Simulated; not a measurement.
# TiAs (P6_3/mmc): band structure with PBEsol

Aim: the band structure of TiAs with PBEsol.

Everything below comes from runs of the program. Logs are shortened: lines on timing, memory, paths and dates and some standing lists are left out, and cuts for length are marked.

### Step 1. Starting point

The structure is hexagonal, space group P6_3/mmc (No. 194). The conventional cell has a = 3.650 Å, b = 3.650 Å, c = 12.300 Å, α = 90.00°, β = 90.00°, γ = 120.00°. Around As (site symmetry -6m2) lie 6 Ti at 2.61 Å. Around As (site symmetry -3m) lie 6 Ti at 2.61 Å. Ti (site symmetry 3m) has 6 As at 2.61 Å as nearest neighbours.

### Step 2. Band structure, PBEsol

input.yaml reads:

```yaml
crystal:
  lattice:
    - [3.65, 0.0, 0.0]
    - [-1.825, 3.1609927238, 0.0]
    - [0.0, 0.0, 12.3]
  atoms:
    - { symbol: As, position: [0.6666666667, 0.3333333333, 0.25] }
    - { symbol: As, position: [0.3333333333, 0.6666666667, 0.75] }
    - { symbol: As, position: [0.0, 0.0, 0.5] }
    - { symbol: As, position: [0.0, 0.0, 0.0] }
    - { symbol: Ti, position: [0.6666666667, 0.3333333333, 0.875] }
    - { symbol: Ti, position: [0.3333333333, 0.6666666667, 0.375] }
    - { symbol: Ti, position: [0.6666666667, 0.3333333333, 0.625] }
    - { symbol: Ti, position: [0.3333333333, 0.6666666667, 0.125] }
hamiltonian:
  xc: pbesol
  pseudopotentials: { kind: paw }
kpoints:
  mp_grid: { grid: [8, 8, 3] }
  band_path:
    path:
      - [[0.0, 0.0, 0.0], [0.5, 0.0, 0.0], [0.3333333333, 0.3333333333, 0.0], [0.0, 0.0, 0.0], [0.0, 0.0, 0.5], [0.5, 0.0, 0.5], [0.3333333333, 0.3333333333, 0.5], [0.0, 0.0, 0.5]]
      - [[0.5, 0.0, 0.5], [0.5, 0.0, 0.0]]
      - [[0.3333333333, 0.3333333333, 0.0], [0.3333333333, 0.3333333333, 0.5]]
    npoints: 10
scf:
  occupations: { method: fermi_dirac, width: 0.05 }
  n_extra_bands: 20
output:
  forces: true
  stress: true
  eigenvalues: true
  fatbands: true
  write_density: true
  write_potential: true
  elf: true
  volumetric_format: npy
```

Potentials or basis: built-in PAW.

Command:

```
dft run input.yaml --threads 4 --pin off --max-ram 11264MiB --backend cpu --events-out ev --progress --plain --runs-dir out
```

The program printed:

```text
Warning: RAYON_NUM_THREADS=4 ignored (pool sized by the plan → 4); use --threads N
scf.n_extra_bands = 20 over 54 filled bands (N_el = 108.0): the run solves 74 bands
Engine: dft, x86_64-unknown-linux-gnu
Pseudopotentials: kind: paw
Pseudopotential: As, paw, valence charge 15, recommended cutoff 420 eV (normal), As.paw
Pseudopotential: Ti, paw, valence charge 12, recommended cutoff 420 eV (normal), Ti.paw
Functional definition: PBEsol
  exchange = pbesol_x
  correlation = pbesol_c
Crystal: 8 atoms, lattice volume = 141.913 Å³
Basis set: ecut = 420 eV, 2741 PW (Γ), exchange–correlation on 50×50×180 points (8 copies of the dense FFT grid, shifted against one another)
Bands: 74, of which v1, the nominal top of the filled ones, is band 54 counted from 1 (53 counted from 0)
Symmetry: 24 space group operations
Space group: P63/mmc (ITA 194), of the structure as read, at distance tolerance 5.2e-5 Å
k-points: 20 of 192
Non-local potential: As, projectors of the file, l = 0: 2, l = 1: 2, l = 2: 3, l = 3: 1
Non-local potential: Ti, projectors of the file, l = 0: 3, l = 1: 2, l = 2: 3, l = 3: 1
PAW form: soft (Blöchl's): semilocal exchange-correlation on the pseudo side does not see the compensation charge
PAW frozen core: As, regenerated for the run's functional, and the local potential with it (the file was generated under x = pbe(κ = 0.804, μ = 0.2195149727645171), c = pbe(β = 0.06672455060314922))
PAW frozen core: Ti, regenerated for the run's functional, and the local potential with it (the file was generated under x = pbe(κ = 0.804, μ = 0.2195149727645171), c = pbe(β = 0.06672455060314922))
PAW one-centre angular grid: As, 590 points (default); XC on 64 Gauss nodes
PAW one-centre angular grid: Ti, 590 points (default); XC on 64 Gauss nodes
Initial density: superposition of atomic densities (neutral atoms: chi_scale 0, normalization atom), corrected by the library's trained network
Initial wavefunctions: pseudopotential atomic-orbital guess
Functional: x = pbesol(κ = 0.804, μ = 0.12345679012345678), c = pbesol(β = 0.046)
SCF iter   1: F=—  HF=-29155.262332 eV  |F-HF|=—  |Δ(HF+E_count)|=         —  Δρ=5.66e-3  dr2=4.50e-2  ethr=1.77e-3  ⟨swp⟩=5.4  Hψ=5466  notcnv=0  defer=27
preconditioner: auto → Kerker (q_TF=auto, 2.607 Å⁻¹)  [metal: Δε(μ)=0.006 eV  Ē_g=7.113 eV  σ=0.050 eV  W_gap=0.03  n_scr=52 (ndim 8)  ℏωp=18.7 eV  f_vac=0.000  D(μ)=6.54/eV (n_scr^D=64)]
SCF iter   2: F=—  HF=-29155.251934 eV  |F-HF|=—  |Δ(HF+E_count)|=   1.04e-2  Δρ=2.73e-3  dr2=1.13e-2  ethr=4.16e-5  ⟨swp⟩=2.0  Hψ=2024  notcnv=0  defer=100
SCF iter   3: F=—  HF=-29155.249818 eV  |F-HF|=—  |Δ(HF+E_count)|=   2.12e-3  Δρ=4.00e-4  dr2=2.23e-4  ethr=1.04e-5  ⟨swp⟩=2.0  Hψ=1931  notcnv=0  defer=100
SCF iter   4: F=—  HF=-29155.249831 eV  |F-HF|=—  |Δ(HF+E_count)|=   1.29e-5  Δρ=1.19e-4  dr2=2.30e-5  ethr=2.07e-7  ⟨swp⟩=2.0  Hψ=1664  notcnv=0  defer=100
SCF iter   5: F=—  HF=-29155.249785 eV  |F-HF|=—  |Δ(HF+E_count)|=   4.64e-5  Δρ=3.16e-5  dr2=2.02e-6  ethr=2.13e-8  ⟨swp⟩=2.0  Hψ=1712  notcnv=0  defer=100
SCF iter   6: F=—  HF=-29155.249785 eV  |F-HF|=—  |Δ(HF+E_count)|=   1.83e-7  Δρ=9.96e-6  dr2=2.09e-7  ethr=1.87e-9  ⟨swp⟩=2.0  Hψ=2369  notcnv=0  defer=100
SCF iter   7: F=-29155.249784 eV  HF=-29155.249784 eV  |F-HF|=1.29e-8  |Δ(HF+E_count)|=   2.87e-7  Δρ=5.54e-6  dr2=5.28e-8  ethr=9.26e-11  ⟨swp⟩=11.8  Hψ=8850  notcnv=0
SCF 1 converged in 7 iterations: F = -29155.249784 eV  dr2 = 5.28e-8
NSCF: frozen V_eff on 93 k-points
SCF converged after 7 iterations
Free energy (F): -29155.249784 eV
Harris-Foulkes:  -29155.249784 eV  (|F-HF|=1.29e-8)
Internal energy: -29155.197717 eV  (E = F + TS)
E sigma→0 (E₀):  -29155.223751 eV
Entropy (-TS):   -0.052068 eV (-6.508 meV/atom)
Fermi energy:    13.261776 eV
--- Per-component energies (eV) ---
  E_band       = -1424.607037
  E_kinetic    = 1505.414596
  E_local      = -9420.805107  (includes V_loc(G=0)·N_el)
  E_nonlocal   = -2633.729807
  E_hartree    = 4846.803366
  E_xc         = -705.537435
  E_vxc        = -808.529130  (∫ρ·V_xc dr)
  E_paw        = -11264.003682  (= ΣΔE_a)
  E_vpaw       = 239.429400  (= ΣTr[D̂ρ^β])
  E_aug_tail   = 0.000530  (compensation charges beyond the density's cutoff)
  E_ewald      = -11487.763429
  E_core_change = 4.423252  (= ΣΔE_core)
  E_smearing   = -0.052068  (= −TS)
  E_closure    = -0.000000  (closes the sum)
  Σ components = -29155.249784   (vs F -29155.249784, Δ=0.00e0)
--- Forces (eV/Å), atoms counted from 1 ---
  atom   1  As     0.00000000    -0.00000000     0.00000000
  atom   2  As    -0.00000000     0.00000000     0.00000000
  atom   3  As     0.00000000    -0.00000000     0.00000000
  atom   4  As    -0.00000000     0.00000000    -0.00000000
  atom   5  Ti     0.00000000     0.00000000     0.89093925
  atom   6  Ti     0.00000000    -0.00000000     0.89093925
  atom   7  Ti     0.00000000     0.00000000    -0.89093925
  atom   8  Ti     0.00000000    -0.00000000    -0.89093925
  max |Σ_I F_I| component: 1.11e-16 eV/Å
--- Stress (GPa, compression-positive) ---
       -5.655941      -0.000000       0.000000
        0.000000      -5.655941       0.000000
        0.000000       0.000000      -6.500594
  P = ⅓ Tr σ = -5.9375 GPa (-59.375 kbar)
--- Band table (eV; the first three rows and the last of 20) ---
  k-point 0: bands = ["-43.9930", "-43.9901", "-43.9818", "-43.9789", "-22.3036", "-22.3036", "-22.3034", "-22.3034", "-22.2743", "-22.2743", "-22.2684", "-22.2684", "-22.2684", "-22.2684", "-22.1758", "-22.1758", "-22.1754", "-22.1754", "-22.1673", "-22.1673", "-22.1669", "-22.1669", "-22.1572", "-22.1572", "-20.3970", "-20.3621", "-20.3621", "-20.3610", "-20.3536", "-20.3536", "-20.3493", "-20.3493", "-20.3409", "-20.3409", "-20.2808", "-20.2439", "0.3281", "1.0439", "1.1909", "2.3022", "7.1121", "9.4447", "9.6490", "10.4335", "10.4335", "11.2429", "11.2429", "11.2858", "11.2858", "12.2415", "12.9998", "12.9998", "13.0622", "13.0622", "13.5150", "13.5150", "13.6957", "13.7141", "13.7516", "13.7516", "14.0893", "14.0893", "14.2448", "14.2448", "14.5890", "15.2903", "16.7302", "16.7302", "16.8600", "16.8600", "17.4863", "18.4531", "18.4531", "18.8142"]
  k-point 1: bands = ["-43.9924", "-43.9910", "-43.9809", "-43.9795", "-22.3035", "-22.3035", "-22.3035", "-22.3035", "-22.2743", "-22.2743", "-22.2684", "-22.2684", "-22.2684", "-22.2684", "-22.1757", "-22.1757", "-22.1755", "-22.1755", "-22.1672", "-22.1672", "-22.1670", "-22.1670", "-22.1572", "-22.1572", "-20.3898", "-20.3725", "-20.3607", "-20.3607", "-20.3571", "-20.3571", "-20.3459", "-20.3459", "-20.3423", "-20.3423", "-20.2691", "-20.2513", "0.4210", "0.6903", "1.6321", "2.0975", "7.4624", "8.3563", "10.5277", "10.5277", "10.8073", "10.8073", "10.8099", "11.8441", "11.8790", "11.8790", "12.5961", "12.5961", "13.0657", "13.0657", "13.2580", "13.2580", "13.6485", "13.6525", "13.9121", "13.9121", "14.1472", "14.1472", "14.7528", "14.7783", "14.7783", "15.0922", "15.7858", "15.7858", "17.6681", "17.6681", "17.8245", "18.2519", "18.2519", "18.5838"]
  k-point 2: bands = ["-43.9922", "-43.9895", "-43.9810", "-43.9783", "-22.3035", "-22.3034", "-22.3034", "-22.3034", "-22.2739", "-22.2739", "-22.2686", "-22.2686", "-22.2680", "-22.2679", "-22.1763", "-22.1761", "-22.1759", "-22.1759", "-22.1675", "-22.1672", "-22.1662", "-22.1658", "-22.1566", "-22.1566", "-20.3929", "-20.3747", "-20.3660", "-20.3649", "-20.3605", "-20.3566", "-20.3554", "-20.3519", "-20.3506", "-20.3414", "-20.2771", "-20.2413", "0.5252", "1.1948", "1.3409", "2.3411", "7.3580", "9.3697", "9.5026", "10.1729", "10.4783", "10.9084", "10.9904", "11.2115", "11.2470", "11.7868", "12.1355", "12.4389", "12.4687", "13.2173", "13.3585", "13.3627", "13.5154", "13.6743", "13.9584", "14.2168", "14.2657", "14.3191", "14.6253", "14.8899", "14.9615", "15.2908", "16.0601", "16.3207", "16.5663", "16.8231", "17.0968", "18.1481", "18.7714", "19.7202"]
  k-point 19: bands = ["-43.9861", "-43.9859", "-43.9752", "-43.9751", "-22.3038", "-22.3037", "-22.3034", "-22.3033", "-22.2714", "-22.2713", "-22.2678", "-22.2678", "-22.2661", "-22.2661", "-22.1820", "-22.1820", "-22.1761", "-22.1760", "-22.1652", "-22.1651", "-22.1603", "-22.1603", "-22.1539", "-22.1539", "-20.4249", "-20.4212", "-20.4054", "-20.4045", "-20.4011", "-20.3998", "-20.3821", "-20.3760", "-20.3488", "-20.3443", "-20.2399", "-20.2352", "2.4477", "2.4529", "2.5793", "2.5832", "7.9921", "8.1277", "8.6428", "8.6813", "9.1428", "9.2141", "9.7966", "9.8340", "10.0620", "10.2459", "10.4995", "10.5388", "13.2880", "13.3790", "13.8213", "13.8225", "14.1073", "14.1445", "14.3837", "14.5213", "14.5752", "14.6241", "14.7675", "14.8562", "15.0183", "15.1253", "15.4107", "15.6912", "16.0621", "16.1900", "16.9339", "17.3249", "18.6849", "19.1556"]
```

Wall time 6.8 s (4 threads of Intel Xeon 6975P-C (Granite Rapids), shared host); peak memory 0.94 GiB.

Results:

```
Free energy            : -29155.2498 eV
Pressure               : -5.9 GPa
Largest force          : 0.891 eV/Å
Band gap on the k mesh : none (metal or under the smearing width)
```

Forces on the atoms (eV/Å):
```
As   0.000  0.000  0.000
As   0.000  0.000  0.000
As   0.000  0.000  0.000
As   0.000  0.000  0.000
Ti   0.000  0.000  0.891
Ti   0.000  0.000  0.891
Ti   0.000  0.000 -0.891
Ti   0.000  0.000 -0.891
```

Stress tensor (GPa, compression positive):
```
-5.66  0.00  0.00
 0.00 -5.66  0.00
 0.00  0.00 -6.50
```

Levels at the corners of the path, in eV from the Fermi level:
| point | band 52 | band 53 | band 54 | band 55 | band 56 | band 57 |
| --- | --- | --- | --- | --- | --- | --- |
| Γ | -0.26 | -0.20 | -0.20 | 0.25 | 0.25 | 0.43 |
| M | -1.64 | -1.44 | -0.59 | -0.20 | 0.74 | 0.90 |
| K | -2.91 | 0.08 | 0.51 | 0.51 | 0.66 | 0.82 |
| Γ | -0.26 | -0.20 | -0.20 | 0.25 | 0.25 | 0.43 |
| A | -1.03 | -0.12 | -0.12 | -0.12 | -0.12 | 0.37 |
| L | -1.80 | -1.23 | -1.23 | 0.45 | 0.45 | 1.08 |
| H | -2.74 | 0.28 | 0.28 | 0.58 | 0.58 | 0.65 |
| A | -1.03 | -0.12 | -0.12 | -0.12 | -0.12 | 0.37 |
| L | -1.80 | -1.23 | -1.23 | 0.45 | 0.45 | 1.08 |
| M | -1.64 | -1.44 | -0.59 | -0.20 | 0.74 | 0.90 |
| K | -2.91 | 0.08 | 0.51 | 0.51 | 0.66 | 0.82 |
| H | -2.74 | 0.28 | 0.28 | 0.58 | 0.58 | 0.65 |

Caveat: the PAW data sets come from PBE, with cores solved anew for the run's functional, which leaves a small shift of forces and pressure.
